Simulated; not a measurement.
The cell is SiO2 (R32) from a database structure; cell and atoms were relaxed with r2SCAN. It is trigonal, R32 (No. 155); a = 7.956 Å, c = 7.849 Å in the conventional setting, 15.94 Å³ an atom. Si has 4 O at 1.61–1.62 Å; O has 2 Si at 1.62 Å; O has 2 Si at 1.61 Å.

```
Si O
1.0
     3.97813    2.29677    2.61620
    -3.97813    2.29677    2.61620
     0.00000   -4.59355    2.61620
Si O
3 6
Direct
  0.71534 0.28466 0.50000
  0.50000 0.71534 0.28466
  0.28466 0.50000 0.71534
  0.30955 0.69045 0.50000
  0.50000 0.30955 0.69045
  0.69045 0.50000 0.30955
  0.00000 0.33393 0.66607
  0.66607 0.00000 0.33393
  0.33393 0.66607 0.00000
```

The questions ask for values computed with an electronic-structure code on this geometry. Spin-unpolarised throughout; all numbers are computed.

**Question.** Is there a gap with r2SCAN, and of what kind?

**Answer.** r2SCAN gives an indirect gap of 6.35 eV, from P₂–Γ (0.48 of the way from P₂) to Γ; the least direct gap is 6.37 eV at Γ. Least and direct gap differ so little that the kind isn't settled.

**Question.** Estimate the gap with HSE06 on 4×4×4.

**Answer.** With HSE06 the valence top lies at P₂–Γ (0.48 of the way from P₂) and the conduction bottom at Γ, 7.46 eV higher; the smallest vertical gap, at Γ, is 7.47 eV. Least and direct gap differ so little that the kind isn't settled. The gap differs by +1.11 eV from r2SCAN's.

**Question.** Estimate the gap with PBE0 on 4×4×4.

**Answer.** The PBE0 gap is indirect, 8.22 eV (P₂–Γ (0.48 of the way from P₂) to Γ), below the direct gap of 8.24 eV at Γ. Least and direct gap differ so little that the kind isn't settled. The gap differs by +1.87 eV from r2SCAN's.

**Question.** How strongly does the crystal screen a field with clamped ions (r2SCAN)?

**Answer.** ε∞: 2.03 along x and y, 2.08 along z. Born charges, averaged over directions: Si +3.20, O -1.66 to -1.54 e.

**Question.** Relaxed again with PBEsol, is the cell stable at the zone centre, and where do its optical modes lie?

**Answer.** All optical modes at Γ are real, from 45 to 1133 cm⁻¹ without the longitudinal term; this says nothing of other wave vectors. With the long-range field the highest mode reaches 1215 cm⁻¹.

Where an edge lies off the special points, it is a point of the mesh or the k point where a search put PBE's edge or least direct gap, reused for the other functionals, whose own edges may lie a little apart.

The meshes of the hybrids are coarse, so their gaps aren't converged to the digits shown.

Cost: 9 timed runs behind this took 5 to 67 s of wall time each (median 16 s), on 4 threads of Intel Xeon 6975P-C (Granite Rapids). Of these: PBE band structure, 5 s; r2SCAN single point, 5.2 s; PBE relaxation, 7.9 s; r2SCAN relaxation, 16 s; PBE0 single point, 46 s; HSE06 single point, 67 s. Launch command: `dft run input.yaml --threads 4 --pin off --max-ram 6451MiB --backend cpu --events-out ev --progress --plain --runs-dir out`. The times give a sense of scale, and aren't a controlled comparison. The hosts were shared, so the times are rough. The program was a development build.
